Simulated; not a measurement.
**A run on PdAu3 that went wrong**

Someone meant to compute PdAu3 with PBE, plane waves and PAW and wrote this input.

```yaml
crystal:
  lattice:
    - [4.07108259, 0.0, 0.0]
    - [0.0, 4.07108259, 0.0]
    - [0.0, 0.0, 4.07108259]
  atoms:
    - { symbol: Pd, position: [0.0, 0.0, 0.0] }
    - { symbol: Au, position: [0.0, 0.5, 0.5] }
    - { symbol: Au, position: [0.5, 0.0, 0.5] }
    - { symbol: Au, position: [0.5, 0.5, 0.0] }
basis:
  ecutwfc: 420
kpoints:
  mp_grid: { grid: [10, 10, 10] }
hamiltonian:
  xc: pbe
scf:
  occupations: { method: gaussian, width: 0.1 }
  max_iter: 2
  convergence: { accept_max_iter: true }
  initial_density: { chi_scale: 0, normalization: atom }
output:
  forces: true
  stress: true
  eigenvalues: true
```

From the log (HF is the Harris–Foulkes energy, dr2 the density residual in eV):

```text
Warning: output.stress: scf.convergence.accept_max_iter lets an SCF close with its threshold on dr2 unmet. What such a close leaves in the stress no threshold then bounds, and a free energy that looks settled does not show it. To mend it, remove scf.convergence.accept_max_iter
Pseudopotential: Pd, paw, valence charge 18, recommended cutoff 420 eV (normal)
Pseudopotential: Au, paw, valence charge 19, recommended cutoff 420 eV (normal)
Crystal: 4 atoms, lattice volume = 67.473 Å³
Basis set: ecut = 420 eV, 1357 PW (Γ), exchange–correlation on 60×60×60 points (8 copies of the dense FFT grid, shifted against one another)
Bands: 45, of which v1, the nominal top of the filled ones, is band 38 counted from 1 (37 counted from 0)
Symmetry: 48 space group operations
Space group: Pm-3m (ITA 221), of the structure as read, at distance tolerance 4.1e-5 Å
k-points: 56 of 1000
Initial density: superposition of atomic densities
SCF iter   1: HF=-46423.201856 eV  Δρ=1.19e-1  dr2=1.32e1
SCF iter   2: F=-46419.110080 eV  HF=-46421.648518 eV  Δρ=5.71e-2  dr2=3.14e0
stopped at the declared iteration budget: scf.max_iter = 2 spent with dr2 = 3.1e0 eV against the standard gate 1.0e-7 eV (scf.convergence.accept_max_iter; the run is reported unconverged — every observable carries the unconverged density's error)
SCF 1 stopped at its iteration budget after 2 iterations (unconverged): F = -46419.110080 eV  dr2 = 3.14e0
SCF stopped at the declared iteration budget after 2 iterations (unconverged)
Free energy (F): -46419.110080 eV
E sigma→0 (E₀):  -46419.103993 eV
Entropy (-TS):   -0.012175 eV (-3.044 meV/atom)
Fermi energy:    20.134399 eV
--- Forces (eV/Å), atoms counted from 1 ---
  atom   1  Pd    -0.00000000     0.00000000    -0.00000000
  atom   2  Au    -0.00000000     0.00000000     0.00000000
  atom   3  Au    -0.00000000    -0.00000000     0.00000000
  atom   4  Au    -0.00000000     0.00000000     0.00000000
--- Stress (GPa, compression-positive) ---
        8.036235      -0.000000       0.000000
        0.000000       8.036235       0.000000
        0.000000       0.000000       8.036235
  P = ⅓ Tr σ = 8.0362 GPa (80.362 kbar)
```

Problem. Name the fault and the cure.

Solution. The fault is an unconverged density accepted at the iteration limit. The numbers come from a density that isn't self-consistent. The cure is a higher limit and no acceptance.

Fix (which also takes the starting density of the reference run):

```diff
 scf:
-  max_iter: 2
-  convergence: { accept_max_iter: true }
-  initial_density: { chi_scale: 0, normalization: atom }
```

With the mended input the run converges and gives a pressure of 3.40 GPa, no gap.

Cost: of two timed runs behind this (inputs of 4 atoms; 1 unconverged or failed), the shorter lasted 5 s of wall time and the longer 7.5 s, on 2 threads (processor not recorded). The program was a development build.
